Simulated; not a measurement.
## PdSe2O5, a database entry at a rescaled volume

```yaml
crystal:
  lattice:
    - [0.00000, 5.50966, 0.00000]
    - [6.05447, -2.75483, 0.00000]
    - [2.19680, 0.00000, -6.80140]
  atoms:
    - { symbol: Se, position: [0.45063, 0.72288, 0.32070] }
    - { symbol: Se, position: [0.72775, 0.27712, 0.17930] }
    - { symbol: Se, position: [0.54937, 0.27712, 0.67930] }
    - { symbol: Se, position: [0.27225, 0.72288, 0.82070] }
    - { symbol: Pd, position: [0.00000, 0.00000, 0.50000] }
    - { symbol: Pd, position: [0.00000, 0.00000, 0.00000] }
    - { symbol: O, position: [0.64140, 0.74280, 0.50290] }
    - { symbol: O, position: [0.89860, 0.25720, 0.99710] }
    - { symbol: O, position: [0.35860, 0.25720, 0.49710] }
    - { symbol: O, position: [0.10140, 0.74280, 0.00290] }
    - { symbol: O, position: [0.44840, 0.00000, 0.25000] }
    - { symbol: O, position: [0.55160, 0.00000, 0.75000] }
    - { symbol: O, position: [0.64220, 0.74200, 0.13130] }
    - { symbol: O, position: [0.90020, 0.25800, 0.36870] }
    - { symbol: O, position: [0.35780, 0.25800, 0.86870] }
    - { symbol: O, position: [0.09980, 0.74200, 0.63130] }
```

Single point with PBE, no spin polarisation. Cutoff 420 eV, PAW datasets, 5×5×4 Γ-centred k mesh, fermi-dirac filling (width 0.1 eV).

**Question.** What is the band gap?

**Answer.** The gap on the k mesh is 1.16 eV; the mesh may miss the band edges, so the true gap of this level can be smaller.

**Question.** Describe some of the short contacts.

**Answer.** Se–O at 1.66 Å: least valence density 1.56 e/Å³ and ELF 0.70 there, a shared, covalent-like contact. Pd–O at 2.00 Å: least valence density 0.74 e/Å³ and ELF 0.20 there. These are pseudo-fields; inside the PAW spheres they differ from the all-electron ones.

**Question.** Which element gives electrons and which takes them?

**Answer.** Bader charges in e: Pd +0.93, Se +2.10, O -1.03. In the mean Se gives up most and O takes most.

**Question.** What is the character of the valence top and the conduction bottom?

**Answer.** Within 0.7 eV of the edges, the states project mainly on Pd d (70 %) and O p (25 %) below the gap and on Pd d (49 %) and O p (27 %) above it.

**Question.** Is it stable against the elements?

**Answer.** -0.60 eV an atom against the elements' usual phases (free molecules for gases, crystals otherwise, with no correction for O₂ or N₂), so it is bound against them; other compounds may still compete. Relaxing would lower it.

Origin: a database entry at a rescaled volume. Caveats: an odd or shifted mesh can miss the band edges, so this level's true gap may be smaller; atoms or cell far from equilibrium.

Cost: the run behind this (16 atoms in its input) needed 2.2 min (wall time) on one thread (processor not recorded). The program was a development build.
